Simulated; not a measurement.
**CoTe2 (Pnnm): one cell, many starting occupations (series 2)**

Aim: start the open shells of CoTe2 (Pnnm) from different occupation matrices at one fixed cell, and see in which states the SCF ends. Cell and atoms stay fixed.

Method: DFT PBE+U (U_eff = 2 eV on Co d, around-mean-field double counting), plane waves, PAW.

### 1 The structure to begin with

The structure is orthorhombic, space group Pnnm (No. 58). Conventional cell: a = 5.301 Å, b = 6.298 Å, c = 3.882 Å, α = 90.00°, β = 90.00°, γ = 90.00°. Co (site symmetry 2/m) has 6 Te at 2.55 to 2.60 Å as nearest neighbours. Around Te (site symmetry m) lie 3 Co at 2.55 to 2.60 Å and 1 Te at 2.92 Å.

Coordinates:

```
CELL_PARAMETERS angstrom
5.30100 0.00000 0.00000
0.00000 6.29800 0.00000
0.00000 0.00000 3.88200
ATOMIC_POSITIONS crystal
Co 0.00000 0.00000 0.00000
Co 0.50000 0.50000 0.50000
Te 0.22000 0.36000 0.00000
Te 0.28000 0.86000 0.50000
Te 0.78000 0.64000 0.00000
Te 0.72000 0.14000 0.50000
```

Magnetic order typed: opposed in the cell.

The runs: random orbitals: single harmonics, second filling; random orbitals: single harmonics, first filling; random orbitals: fully mixed, one electron more; random orbitals: drawn by pairs, first filling.

An earlier series on this cell reached its lowest free state from «from atoms, symmetry kept, no search», perhaps among other starts.

### 2 Random orbitals: single harmonics, second filling

Contents of input.yaml:

```yaml
crystal:
  lattice:
    - [5.30100028, 0.0, 0.0]
    - [0.0, 6.29800033, 0.0]
    - [0.0, 0.0, 3.8820002]
  atoms:
    - { symbol: Co, position: [0.0, 0.0, 0.0], spin: 3.0 }
    - { symbol: Co, position: [0.5, 0.5, 0.5], spin: -1.0 }
    - { symbol: Te, position: [0.22, 0.36, 0.0] }
    - { symbol: Te, position: [0.28, 0.86, 0.5] }
    - { symbol: Te, position: [0.78, 0.64, 0.0] }
    - { symbol: Te, position: [0.72, 0.14, 0.5] }
basis:
  ecutwfc: 420
  ecutrho_ratio: 4
kpoints:
  mp_grid: { grid: [4, 3, 5] }
hamiltonian:
  xc: pbe
  hubbard:
    sites:
      - { site: 0, l: d, u_eff: 2.0, starting_ns: [{ spin: up, occupation_matrix: s0up }, { spin: down, occupation_matrix: s0down }] }
      - { site: 1, l: d, u_eff: 2.0, starting_ns: [{ spin: up, occupation_matrix: s1up }, { spin: down, occupation_matrix: s1down }] }
    double_counting: amf
    occupation_matrices:
      s0up:
        matrix:
          - [0.97, 0.0, 0.0, 0.0, 0.0]
          - [0.0, 0.97, 0.0, 0.0, 0.0]
          - [0.0, 0.0, 0.97, 0.0, 0.0]
          - [0.0, 0.0, 0.0, 0.97, 0.0]
          - [0.0, 0.0, 0.0, 0.0, 0.02]
      s0down:
        matrix:
          - [0.02, 0.0, 0.0, 0.0, 0.0]
          - [0.0, 0.02, 0.0, 0.0, 0.0]
          - [0.0, 0.0, 0.02, 0.0, 0.0]
          - [0.0, 0.0, 0.0, 0.97, 0.0]
          - [0.0, 0.0, 0.0, 0.0, 0.02]
      s1up:
        matrix:
          - [0.97, 0.0, 0.0, 0.0, 0.0]
          - [0.0, 0.02, 0.0, 0.0, 0.0]
          - [0.0, 0.0, 0.02, 0.0, 0.0]
          - [0.0, 0.0, 0.0, 0.02, 0.0]
          - [0.0, 0.0, 0.0, 0.0, 0.97]
      s1down:
        matrix:
          - [0.97, 0.0, 0.0, 0.0, 0.0]
          - [0.0, 0.02, 0.0, 0.0, 0.0]
          - [0.0, 0.0, 0.02, 0.0, 0.0]
          - [0.0, 0.0, 0.0, 0.97, 0.0]
          - [0.0, 0.0, 0.0, 0.0, 0.97]
    ns_hold: { iters: 12 }
scf:
  occupations: { method: gaussian, width: 0.05 }
  lower_state_search: "off"
  max_iter: 150
output:
  forces: true
  stress: true
  eigenvalues: true
  populations: true
  hubbard: { sites: [{ site: 0, l: d }, { site: 1, l: d }] }
magnetization:
  spin_polarized: true
```

The typed matrices put 0.97 on the chosen orbitals and 0.02 on the others, and are held for 12 cycles.

On the command line:

```
> dft run input.yaml --threads 4 --pin off --max-ram 6144MiB --backend cpu --events-out ev --progress --plain --runs-dir out
```

The program printed, shortened:

```text
Warning: RAYON_NUM_THREADS=4 ignored (pool sized by the plan → 4); use --threads N
Co: projections on atomic orbitals take those of the free atom [Ne] 3s2 3p6 3d7 4s2, of charge +0.00 (hamiltonian.pseudopotentials.projection_atoms); the dataset's partial waves leave at most 1.4e-6 of an orbital's norm unspanned inside its sphere
Te: projections on atomic orbitals take those of the free atom [Kr] 4d10 5s2 5p4, of charge +0.00 (hamiltonian.pseudopotentials.projection_atoms); the dataset's partial waves leave at most 7.8e-6 of an orbital's norm unspanned inside its sphere
[...]
Pseudopotentials: kind: paw
Pseudopotential: Co, paw, valence charge 17, recommended cutoff 420 eV (normal), Co.paw
Pseudopotential: Te, paw, valence charge 16, recommended cutoff 420 eV (normal), Te.paw
Functional definition: PBE
[...]
Crystal: 6 atoms, lattice volume = 129.603 Å³
Basis set: ecut = 420 eV, 2557 PW (Γ), exchange–correlation on 72×90×54 points (8 copies of the dense FFT grid, shifted against one another)
Bands: 62, of which v1, the nominal top of the filled ones, is band 49 counted from 1 (48 counted from 0)
Symmetry: 4 space group operations
Space group: P2/m (ITA 10), of the structure as read, at distance tolerance 5.1e-5 Å
Magnetic group: BNS 10.42 (UNI 49), of the structure as read, at distance tolerance 5.1e-5 Å
k-points: 21 of 60
[...]
Starting moments: Σ|m| = 4 μB on 2 of 6 sites
[...]
WARN: hamiltonian.hubbard: on 4 of 4 specified blocks the occupation matrix of this SCF's result fails the test of the specified filling. At site 0 ↑ (sites count from 0 in the list of atoms of the cell that this SCF solves) the least filled combination of the orbitals specified full has [...]
     0     Co     16.6423     0.9829
     1     Co     16.6423     0.9829
     2     Te     16.0162     0.0086
     3     Te     16.0162     0.0086
     4     Te     16.0162     0.0086
     5     Te     16.0162     0.0086
  spilling = 0.006641 (of n_electrons = 98.000000)
--- Occupation matrices: 2 shells (run DFT+U table (all-electron-ortho-atomic); ε = 4.29e-3) ---
  Co0 d_3D: site group C2h (2/m)
  Co0 d_3D up     Tr n = 4.4746  λ = 0.798 0.856 0.930 0.937 0.953  [xy 0.49 (Eg 1.00) Ag(1.00) | xz 0.73 (Eg 1.00) Bg(1.00) | x2-y2 0.69 (T2g 1.00) Ag(1.00) | yz 0.73 (T2g 1.00) Bg(1.00) | z2 0.70 (T2g 1.00) Ag(1.00)]
  Co0 d_3D dn     Tr n = 3.4905  λ = 0.334 0.414 0.896 0.897 0.950  [xz 0.77 (Eg 1.00) Bg(1.00) | xy 0.55 (Eg 1.00) Ag(1.00) | 2× yz 0.38 (T2g 1.00) Ag(0.50) | z2 0.78 (T2g 1.00) Ag(1.00)]
  specified occupation → Co0 d_3D up: matrix, ‖Δ‖_F = 0.8711, Tr Δ = -0.5746, displaced = 0.5684, d_λ = 0.7876; orbital distance = 1.0139
  specified occupation → Co0 d_3D dn: matrix, ‖Δ‖_F = 1.4504, Tr Δ = -2.4405, displaced = 1.4619, d_λ = 1.3380; orbital distance = 1.3913
  Co1 d_3D: site group C2h (2/m)
  Co1 d_3D up     Tr n = 4.4746  λ = 0.798 0.856 0.930 0.937 0.953  [xy 0.49 (Eg 1.00) Ag(1.00) | xz 0.73 (Eg 1.00) Bg(1.00) | x2-y2 0.69 (T2g 1.00) Ag(1.00) | yz 0.73 (T2g 1.00) Bg(1.00) | z2 0.70 (T2g 1.00) Ag(1.00)]
  Co1 d_3D dn     Tr n = 3.4906  λ = 0.334 0.414 0.896 0.897 0.950  [xz 0.77 (Eg 1.00) Bg(1.00) | xy 0.55 (Eg 1.00) Ag(1.00) | 2× yz 0.38 (T2g 1.00) Ag(0.50) | z2 0.78 (T2g 1.00) Ag(1.00)]
  specified occupation → Co1 d_3D up: matrix, ‖Δ‖_F = 1.5332, Tr Δ = -2.4746, displaced = 1.4038, d_λ = 1.4606; orbital distance = 1.4822
  specified occupation → Co1 d_3D dn: matrix, ‖Δ‖_F = 1.0875, Tr Δ = -0.5406, displaced = 0.9207, d_λ = 0.5148; orbital distance = 1.4142
  Tr n, λ and their labels are of the run-group-symmetrised matrices; stabiliser: 8 of 16 elements of G0×{1,Θ} (closed), max defect 1.4e-5 at τ = 9.1e-4
```

It took 42 s on 4 threads of Intel Xeon 6975P-C (Granite Rapids), shared host; peak memory 1.3 GiB.

End state: no gap, pressure 4.0 GPa, moments in spheres Co 1.00 μB, largest force component 0.22 eV/Å, 4 symmetry operations imposed. The program reports that the typed filling wasn't kept. The opposed order was lost: the moments end parallel.

How the shells are filled (orbitals counted by the eigenvalues of the occupation matrices):

```
         shell  channel  electrons  over 0.8  0.2 to 0.8  under 0.2
Co 3d (atom 1)       up       4.47         4           1          0
Co 3d (atom 1)     down       3.49         3           2          0
```

### 3 Random orbitals: single harmonics, first filling

input.yaml: that of step 2 with these lines changed.

```diff
@@ -6,4 +6,4 @@
   atoms:
-    - { symbol: Co, position: [0.0, 0.0, 0.0], spin: 3.0 }
-    - { symbol: Co, position: [0.5, 0.5, 0.5], spin: -1.0 }
+    - { symbol: Co, position: [0.0, 0.0, 0.0], spin: 5.0 }
+    - { symbol: Co, position: [0.5, 0.5, 0.5], spin: -5.0 }
     - { symbol: Te, position: [0.22, 0.36, 0.0] }
@@ -31,3 +31,3 @@
           - [0.0, 0.0, 0.0, 0.97, 0.0]
-          - [0.0, 0.0, 0.0, 0.0, 0.02]
+          - [0.0, 0.0, 0.0, 0.0, 0.97]
       s0down:
@@ -37,3 +37,3 @@
           - [0.0, 0.0, 0.02, 0.0, 0.0]
-          - [0.0, 0.0, 0.0, 0.97, 0.0]
+          - [0.0, 0.0, 0.0, 0.02, 0.0]
           - [0.0, 0.0, 0.0, 0.0, 0.02]
@@ -41,3 +41,3 @@
         matrix:
-          - [0.97, 0.0, 0.0, 0.0, 0.0]
+          - [0.02, 0.0, 0.0, 0.0, 0.0]
           - [0.0, 0.02, 0.0, 0.0, 0.0]
@@ -45,3 +45,3 @@
           - [0.0, 0.0, 0.0, 0.02, 0.0]
-          - [0.0, 0.0, 0.0, 0.0, 0.97]
+          - [0.0, 0.0, 0.0, 0.0, 0.02]
       s1down:
@@ -49,7 +49,7 @@
           - [0.97, 0.0, 0.0, 0.0, 0.0]
-          - [0.0, 0.02, 0.0, 0.0, 0.0]
-          - [0.0, 0.0, 0.02, 0.0, 0.0]
+          - [0.0, 0.97, 0.0, 0.0, 0.0]
+          - [0.0, 0.0, 0.97, 0.0, 0.0]
           - [0.0, 0.0, 0.0, 0.97, 0.0]
           - [0.0, 0.0, 0.0, 0.0, 0.97]
-    ns_hold: { iters: 12 }
+    ns_hold: until_converged
 scf:
```

At this filling each channel is wholly full or empty, so no choice of orbitals remains. The typed matrices put 0.97 on the chosen orbitals and 0.02 on the others, and are held until the SCF converges, then released.

On the command line:

```
> dft run input.yaml --threads 4 --pin off --max-ram 6144MiB --backend cpu --events-out ev --progress --plain --runs-dir out
```

The program printed, shortened:

```text
Warning: RAYON_NUM_THREADS=4 ignored (pool sized by the plan → 4); use --threads N
Co: projections on atomic orbitals take those of the free atom [Ne] 3s2 3p6 3d7 4s2, of charge +0.00 (hamiltonian.pseudopotentials.projection_atoms); the dataset's partial waves leave at most 1.4e-6 of an orbital's norm unspanned inside its sphere
Te: projections on atomic orbitals take those of the free atom [Kr] 4d10 5s2 5p4, of charge +0.00 (hamiltonian.pseudopotentials.projection_atoms); the dataset's partial waves leave at most 7.8e-6 of an orbital's norm unspanned inside its sphere
[...]
[... 4 set-up lines as earlier in the session ...]
[...]
Crystal: 6 atoms, lattice volume = 129.603 Å³
Basis set: ecut = 420 eV, 2557 PW (Γ), exchange–correlation on 72×90×54 points (8 copies of the dense FFT grid, shifted against one another)
[...]
WARN: the starting moments were not kept: the SCF closed with an absolute magnetisation of 1.6e-4 μB, where they sum to 10 μB in size (2 sites). That is at most 0.1 of that sum. Measured as dr2_m measures the in/out step, that magnetisation stands 2.4e-8 eV from none, at or under the [...]
  specified occupation → Co0 d_3D up: matrix, ‖Δ‖_F = 0.4892, Tr Δ = +0.8351, displaced = 0.4176, d_λ = 0.4892; orbital distance = 0.0000
  specified occupation → Co0 d_3D dn: matrix, ‖Δ‖_F = 1.7790, Tr Δ = -3.9148, displaced = 1.9574, d_λ = 1.7790; orbital distance = 0.0000
  Co1 d_3D: site group C2h (2/m)
  Co1 d_3D up     Tr n = 4.0149  λ = 0.626 0.635 0.902 0.908 0.944  [xz 0.73 (Eg 1.00) Bg(1.00) | xy 0.56 (Eg 1.00) Ag(1.00) | yz 0.73 (T2g 1.00) Bg(1.00) | x2-y2 0.74 (T2g 1.00) Ag(1.00) | z2 0.77 (T2g 1.00) Ag(1.00)]
  Co1 d_3D dn     Tr n = 4.0148  λ = 0.626 0.635 0.902 0.908 0.944  [xz 0.73 (Eg 1.00) Bg(1.00) | xy 0.56 (Eg 1.00) Ag(1.00) | yz 0.73 (T2g 1.00) Bg(1.00) | x2-y2 0.74 (T2g 1.00) Ag(1.00) | z2 0.77 (T2g 1.00) Ag(1.00)]
  specified occupation → Co1 d_3D up: matrix, ‖Δ‖_F = 1.7791, Tr Δ = -3.9149, displaced = 1.9574, d_λ = 1.7791; orbital distance = 0.0000
  specified occupation → Co1 d_3D dn: matrix, ‖Δ‖_F = 0.4892, Tr Δ = +0.8352, displaced = 0.4176, d_λ = 0.4892; orbital distance = 0.0000
  Tr n, λ and their labels are of the run-group-symmetrised matrices; stabiliser: 16 of 16 elements of G0×{1,Θ} (closed), max defect 1.4e-4 at τ = 2.2e-4
```

Caution: the run may have ended on a state that is not the lowest.

Wall time 22 s (4 threads of Intel Xeon 6975P-C (Granite Rapids), shared host); peak memory 0.79 GiB.

Result: no gap, pressure 2.4 GPa, no moment over 0.05 μB in any sphere, largest force component 0.34 eV/Å, 4 symmetry operations imposed. The program reports that the typed filling wasn't kept. It flags that the state may be a saddle point.

The shells' filling, with natural orbitals sorted by occupation:

```
         shell  channel  electrons  over 0.8  0.2 to 0.8  under 0.2
Co 3d (atom 1)       up       4.01         3           2          0
Co 3d (atom 1)     down       4.01         3           2          0
```

(Part 1 of 2 ends here.)
